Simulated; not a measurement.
(100) slab cut from the bulk of HfS₂, 15 Å of vacuum:

```
CELL_PARAMETERS angstrom
3.59226 0.00000 0.00000
0.00000 5.94632 0.00000
0.00000 0.00000 26.40695
ATOMIC_POSITIONS crystal
S 0.00000 0.24380 0.28402
Hf 0.50000 0.00000 0.32329
S 0.00000 0.75620 0.36256
S 0.50000 0.24380 0.40183
Hf 0.00000 0.00000 0.44110
S 0.50000 0.75620 0.48037
S 0.00000 0.24380 0.51963
Hf 0.50000 0.00000 0.55890
S 0.00000 0.75620 0.59817
S 0.50000 0.24380 0.63744
Hf 0.00000 0.00000 0.67671
S 0.50000 0.75620 0.71598
```

These are results of an electronic-structure code, DFT PBEsol, scalar-relativistic, plane waves, PAW, not measurements. Plane waves to 420 eV, a k mesh through Γ of 7×5×1 on the computed 12-atom cell and Gaussian smearing (0.05 eV); no spin polarisation. The cell repeats along c with a dipole correction in the vacuum.

This base run converges in 9 iterations with a largest force of 2.288 eV/Å.

One setting at a time is then changed, some of them on purpose to poor values; changes count from the base run, energies are extrapolated to zero smearing, γ keeps the base's bulk energy, atoms stay where they are, a change of functional drops any dispersion correction, and risky runs are capped at 50 to 100 iterations.

**Question.** What does each change do? occupations gaussian 0.01 eV; functional r2SCAN (500 eV); vacuum of 22 Å; no dipole correction, vacuum of 15 Å; isolated along c; at most 2 SCF iterations; field of -0.3 V/Å along c; no dipole correction, vacuum of 8 Å.

**Answer.**
| change | outcome | SCF iterations | ΔE (meV/atom) | Δγ (J/m²) | largest force (eV/Å) | largest change of a force (eV/Å) |
| --- | --- | --- | --- | --- | --- | --- |
| occupations gaussian 0.01 eV | converged | 9 | 0.0 | 0.000 | 2.288 | 0.000 |
| functional r2SCAN (500 eV) | converged | 9 |  |  | 2.428 | 0.268 |
| vacuum of 22 Å | converged | 10 | 0.0 | 0.000 | 2.288 | 0.000 |
| no dipole correction, vacuum of 15 Å | converged | 9 | 0.0 | 0.000 | 2.288 | 0.000 |
| isolated along c | converged with warnings | 9 | 0.0 | 0.000 | 2.288 | 0.000 |
| at most 2 SCF iterations | not converged | 2 |  |  |  |  |
| field of -0.3 V/Å along c | converged | 12 | -5.4 |  | 2.312 | 0.188 |
| no dipole correction, vacuum of 8 Å | converged | 9 | 0.0 | 0.000 | 2.288 | 0.000 |

Spin–orbit coupling is left out, which can shift energies with elements as heavy as these.

Cost: 9 runs of about 6.3 core-minutes in all, on Intel Xeon 6975P-C (Granite Rapids) (shared hosts).